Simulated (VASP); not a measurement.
# MnPt (P4/mmm) in VASP: settings compared, part 2 of 2

VASP 6.6.1. The steps go on from the part before.

### Step 4. Relaxation of cell and atoms, revPBE+D3, collinear spin, ferromagnetic start

INCAR

```
PREC = Accurate ; ENCUT = 600
EDIFF = 1E-6 ; ISMEAR = -1
SIGMA = 0.05 ; LREAL = False
LASPH = True ; NELM = 150
ALGO = Normal ; ISIF = 3
LWAVE = False ; LCHARG = False
ISPIN = 2 ; MAGMOM = 0 4
LORBIT = 11 ; LMAXMIX = 4
GGA = RE ; IVDW = 11
IBRION = 2 ; NSW = 60
EDIFFG = -0.01
```

KPOINTS

```
regular mesh
0
Gamma
  9 9 7
```

POSCAR

```
MnPt
1.0
    2.8300000000      0.0000000000      0.0000000000
    0.0000000000      2.8300000000      0.0000000000
    0.0000000000      0.0000000000      3.6600000000
Pt Mn
1 1
Direct
    0.5000000000      0.5000000000      0.5000000000
    0.0000000000      0.0000000000      0.0000000000
```

The run is started by

```sh
> cat potpaw_PBE.64/Pt/POTCAR potpaw_PBE.64/Mn_pv/POTCAR > POTCAR
> mpirun -np 1 vasp_std > vasp.out
```

Results (log left out):

```yaml
Free_energy: -16.6348 eV
Relaxed_volume: 14.69 Å³/atom
Relaxed_cell: a = 2.891 Å, b = 2.891 Å, c = 3.513 Å, α = 90.00°, β = 90.00°, γ = 90.00°
Space_group_after_relaxing_to_0.05_Å: P4/mmm (No. 123)
Energy_gained_by_relaxing: 5.2 meV/atom
Ionic_steps: 10
Pressure_after_relaxing: 0.0 GPa
Band_gap_on_the_k_mesh: none (metal or under the smearing width)
Net_moment: 4.39 μB per cell
Site_moments: Pt +0.38; Mn +3.85 μB
Valence_electrons_inside_the_program's_atomic_spheres: Pt 9.38; Mn 11.51
Dispersion_energy_per_atom: -0.840 eV
```

Step by step:
```
step  energy change (eV)  largest force (eV/Å)  pressure (GPa)  volume (Å³)
   1              0.0000                0.0000           -1.09        29.31
   2             -0.0026                0.0000            1.53        28.89
   3             -0.0028                0.0000            1.01        28.98
   4             -0.0063                0.0000            0.76        29.10
   5             -0.0102                0.0000           -0.41        29.46
   6             -0.0104                0.0000           -0.06        29.38
   7             -0.0104                0.0000           -0.14        29.40
   8             -0.0104                0.0000           -0.23        29.41
   9             -0.0103                0.0000            0.36        29.31
  10             -0.0104                0.0000           -0.03        29.37
```

Final structure:
```cif
data_structure
_symmetry_space_group_name_H-M 'P 1'
_symmetry_Int_Tables_number 1
_cell_length_a 2.8914
_cell_length_b 2.8914
_cell_length_c 3.5134
_cell_angle_alpha 90.000
_cell_angle_beta 90.000
_cell_angle_gamma 90.000
_cell_volume 29.37
loop_
_atom_site_label
_atom_site_type_symbol
_atom_site_fract_x
_atom_site_fract_y
_atom_site_fract_z
_atom_site_occupancy
Pt1 Pt 0.50000 0.50000 0.50000 1
Mn1 Mn 0.00000 0.00000 0.00000 1
```

Levels at points of the mesh, in eV from the Fermi level:
Spin up:
```csv
k point,band 12,band 13,band 14,band 15,band 16,band 17
"(0.00, 0.00, 0.00)",-0.57,-0.28,-0.28,3.77,9.61,9.61
```
Spin down:
```csv
k point,band 5,band 6,band 7,band 8,band 9,band 10,band 11,band 12,band 13,band 14
"(0.00, 0.00, 0.00)",-5.31,-5.27,-2.43,-2.43,-1.40,0.78,1.81,2.49,2.62,2.62
```

Caveat: the PAW data sets were made with another functional, which shifts forces and pressure a little; pairwise dispersion overbinds metals, which lowers pressure and volume.

### Step 5. Relaxation of cell and atoms, revPBE+D3(BJ), collinear spin, ferromagnetic start

INCAR

```
  PREC = Accurate
  ENCUT = 600
  EDIFF = 1E-6
  ISMEAR = -1
  SIGMA = 0.05
  LREAL = F
  LASPH = T
  NELM = 120
  ALGO = Normal
  ISIF = 3
  LWAVE = F
  LCHARG = F
  ISPIN = 2
  MAGMOM = 0 4
  LORBIT = 11
  LMAXMIX = 4
  GGA = RE
  IVDW = 12
  IBRION = 2
  NSW = 40
  EDIFFG = -0.02
```

KPOINTS is that of step 4.

POSCAR is that of step 4.

The run is started by

```sh
> cat potpaw_PBE.64/Pt/POTCAR potpaw_PBE.64/Mn_pv/POTCAR > POTCAR
> mpirun -np 1 vasp_std > vasp.out
```

Results (log left out):

```
Free energy                                           : -16.8625 eV
Relaxed volume                                        : 14.54 Å³/atom
Relaxed cell                                          : a = 2.916 Å, b = 2.916 Å, c = 3.421 Å, α = 90.00°, β = 90.00°, γ = 90.00°
Space group after relaxing (to 0.05 Å)                : P4/mmm (No. 123)
Energy gained by relaxing                             : 19.9 meV/atom
Ionic steps                                           : 7
Pressure after relaxing                               : 0.0 GPa
Band gap on the k mesh                                : none (metal or under the smearing width)
Net moment                                            : 4.42 μB per cell
Site moments                                          : Pt +0.41; Mn +3.86 μB
Valence electrons inside the program's atomic spheres : Pt 9.40; Mn 11.53
Dispersion energy per atom                            : -0.959 eV
```

Step by step:
| step | energy change (eV) | largest force (eV/Å) | pressure (GPa) | volume (Å³) |
| --- | --- | --- | --- | --- |
| 1 | 0.0000 | 0.0000 | -2.85 | 29.31 |
| 2 | -0.0070 | 0.0000 | 4.39 | 28.22 |
| 3 | -0.0109 | 0.0000 | 1.57 | 28.62 |
| 4 | -0.0230 | 0.0000 | 1.29 | 28.77 |
| 5 | -0.0389 | 0.0000 | -0.36 | 29.15 |
| 6 | -0.0397 | 0.0000 | 0.21 | 29.07 |
| 7 | -0.0398 | 0.0000 | 0.03 | 29.09 |

Final structure:
```xyz
2
Lattice="2.9159 0.0000 0.0000 0.0000 2.9159 0.0000 0.0000 0.0000 3.4212" Properties=species:S:1:pos:R:3 pbc="T T T"
Pt    1.4579    1.4579    1.7106
Mn    0.0000    0.0000    0.0000
```

Levels at points of the mesh, in eV from the Fermi level:
Spin up:
```tsv
k point	band 12	band 13	band 14	band 15	band 16	band 17
(0.00, 0.00, 0.00)	-0.59	-0.32	-0.32	4.33	9.20	9.20
```
Spin down:
| k point | band 7 | band 8 | band 9 | band 10 | band 11 | band 12 |
| --- | --- | --- | --- | --- | --- | --- |
| (0.00, 0.00, 0.00) | -2.52 | -2.52 | -1.64 | 0.87 | 1.79 | 2.46 |

Caveat: the PAW data sets were made with another functional, which shifts forces and pressure a little; pairwise dispersion overbinds metals, which lowers pressure and volume.

### Step 6. Relaxation of cell and atoms, revPBE+D4, collinear spin, ferromagnetic start

INCAR

```
ALGO = Fast ; EDIFF = 1E-7
EDIFFG = -0.005 ; ENCUT = 600
GGA = RE ; IBRION = 2
ISIF = 3 ; ISMEAR = -1
ISPIN = 2 ; IVDW = 13
LASPH = True ; LCHARG = False
LMAXMIX = 4 ; LORBIT = 11
LREAL = False ; LWAVE = False
MAGMOM = 0 4 ; NELM = 150
NSW = 40 ; PREC = Accurate
SIGMA = 0.05
```

KPOINTS

```
k-points
0
Gamma
  9 9 7
```

POSCAR is that of step 5.

Potentials or basis: VASP PAW PBE potentials, release 64 (Pt, Mn_pv).

The run is started by

```sh
> cat potpaw_PBE.64/Pt/POTCAR potpaw_PBE.64/Mn_pv/POTCAR > POTCAR
> mpirun -np 1 vasp_std > vasp.out
```

The run converged. Its results:

* Free energy: -16.6249 eV
* Relaxed volume: 14.72 Å³/atom
* Relaxed cell: a = 2.929 Å, b = 2.929 Å, c = 3.432 Å, α = 90.00°, β = 90.00°, γ = 90.00°
* Space group after relaxing (to 0.05 Å): P4/mmm (No. 123)
* Energy gained by relaxing: 19.8 meV/atom
* Ionic steps: 14
* Pressure after relaxing: 0.0 GPa
* Band gap on the k mesh: none (metal or under the smearing width)
* Net moment: 4.43 μB per cell
* Site moments: Pt +0.40; Mn +3.87 μB
* Valence electrons inside the program's atomic spheres: Pt 9.38; Mn 11.51
* Dispersion energy per atom: -0.830 eV

The path:
```csv
step,energy change (eV),largest force (eV/Å),pressure (GPa),volume (Å³)
1,0.0000,0.0000,-0.55,29.31
2,-0.0131,0.0000,1.31,29.10
3,-0.0234,0.0000,4.33,28.71
4,-0.0285,0.0000,3.75,28.82
5,-0.0377,0.0000,1.98,29.14
6,-0.0383,0.0000,1.17,29.27
7,-0.0383,0.0000,1.24,29.25
8,-0.0390,0.0000,0.85,29.32
9,-0.0395,0.0000,0.05,29.44
10,-0.0395,0.0000,0.05,29.44
11,-0.0394,0.0000,0.44,29.38
12,-0.0395,0.0000,0.10,29.43
13,-0.0395,0.0000,0.06,29.44
14,-0.0395,0.0000,0.03,29.44
```

Final structure:
```
Pt Mn
1.0
     2.92922    0.00000    0.00000
     0.00000    2.92922    0.00000
     0.00000    0.00000    3.43160
Pt Mn
1 1
Cartesian
  1.4646 1.4646 1.7158
  0.0000 0.0000 0.0000
```

Levels at points of the mesh, in eV from the Fermi level:
Spin up:
```tsv
k point	band 11	band 12	band 13	band 14	band 15	band 16	band 17
(0.00, 0.00, 0.00)	-1.41	-0.60	-0.34	-0.34	4.34	9.13	9.13
```
Spin down:
| k point | band 6 | band 7 | band 8 | band 9 | band 10 | band 11 | band 12 | band 13 |
| --- | --- | --- | --- | --- | --- | --- | --- | --- |
| (0.00, 0.00, 0.00) | -5.26 | -2.47 | -2.47 | -1.61 | 0.91 | 1.80 | 2.46 | 2.59 |

Caveat: the PAW data sets were made with another functional, which shifts forces and pressure a little; pairwise dispersion overbinds metals, which lowers pressure and volume. Zero-point motion and thermal expansion aren't in these numbers.

### Step 7. Overview

```tsv
level	gap on the mesh (eV)	pressure (GPa)	moment (μB)	relaxed volume (Å³/atom)
RPBE+D4	none	0.1	4.43	14.73
revPBE+D3	none	0.0	4.39	14.69
revPBE+D3(BJ)	none	0.0	4.42	14.54
revPBE+D4	none	0.0	4.43	14.72
```

Alike in all rows: task relaxation of cell and atoms; potentials or basis VASP PAW PBE potentials, release 64 (Pt, Mn_pv); spin collinear, ferromagnetic start; cell relaxed; k mesh 9 × 9 × 7; cutoff (eV) 600; smearing fermi-dirac 0.05 eV.

Caveats: the PAW data sets were made with another functional, which shifts forces and pressure a little; pairwise dispersion overbinds metals, which lowers pressure and volume.

Absolute energies hang on the potentials; compare differences alone.
